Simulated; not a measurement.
Write the native input for the program that does the following.

| Item | Value |
| --- | --- |
| Task | relaxation of cell and atoms |
| Functional | RPBE |
| Dispersion | D4 |
| Potentials or basis | built-in PAW |
| Cutoff | 420 eV (not typed: the program's choice for these potentials) |
| k mesh | 7 × 7 × 7 |
| Occupations | fermi-dirac, width 0.05 eV |
| Spin | no spin polarisation |

WO3:

```xyz
4
Lattice="3.8062 0.0000 0.0000 0.0000 3.8062 0.0000 0.0000 0.0000 3.8062" Properties=species:S:1:pos:R:3 pbc="T T T"
W     0.0000    0.0000    0.0000
O     1.9031    0.0000    0.0000
O     0.0000    1.9031    0.0000
O     0.0000    0.0000    1.9031
```

The cell comes from a database or a generator and needn't be the stable form of this composition.

One way to write it, as run:

input.yaml

```yaml
crystal:
  lattice:
    - [3.80620475, 0.0, 0.0]
    - [0.0, 3.80620475, 0.0]
    - [0.0, 0.0, 3.80620475]
  atoms:
    - { symbol: W, position: [0.0, 0.0, 0.0] }
    - { symbol: O, position: [0.5, 0.0, 0.0] }
    - { symbol: O, position: [0.0, 0.5, 0.0] }
    - { symbol: O, position: [0.0, 0.0, 0.5] }
hamiltonian:
  xc: rpbe
  pseudopotentials: { kind: paw }
  dispersion: d4
kpoints:
  mp_grid: { grid: [7, 7, 7] }
scf:
  occupations: { method: fermi_dirac, width: 0.05 }
output:
  forces: true
  stress: true
  eigenvalues: true
relax:
  f_tol: 0.01
  max_steps: 40
  cell: { stress_tol: 0.05 }
```

Potentials or basis: built-in PAW.

Launch:

```console
$ dft run input.yaml --threads 2 --pin off --max-ram 5632MiB --backend cpu --events-out ev --progress --plain --runs-dir out
```

Results of the run:

```
Relaxed volume                         : 13.89 Å³/atom
Relaxed cell                           : a = 3.816 Å, b = 3.816 Å, c = 3.816 Å, α = 90.00°, β = 90.00°, γ = 90.00°
Space group after relaxing (to 0.05 Å) : Pm-3m (No. 221)
Energy gained by relaxing              : 0.6 meV/atom
Ionic steps                            : 4
Pressure after relaxing                : 0.0 GPa
Band gap on the k mesh                 : 0.74 eV, indirect (least direct gap 1.69 eV)
```

Caveat: odd divisions of the mesh miss points on the zone boundary, where band edges often lie, so the gap on the mesh can be too wide; the plane-wave basis is chosen anew once the cell has moved, so the energies of steps on either side of that aren't comparable; the pressure holds a Pulay correction of +0.6 GPa for the finite cutoff; spin-orbit coupling is left out, which moves the levels of the heavy elements; the PAW data sets come from PBE, with cores solved anew for the run's functional, which leaves a small shift of forces and pressure.

It took 8.3 s on 2 threads of Intel(R) Xeon(R) Processor @ 2.50GHz (Skylake/Cascade Lake), on a shared host, peak memory 0.35 GiB.
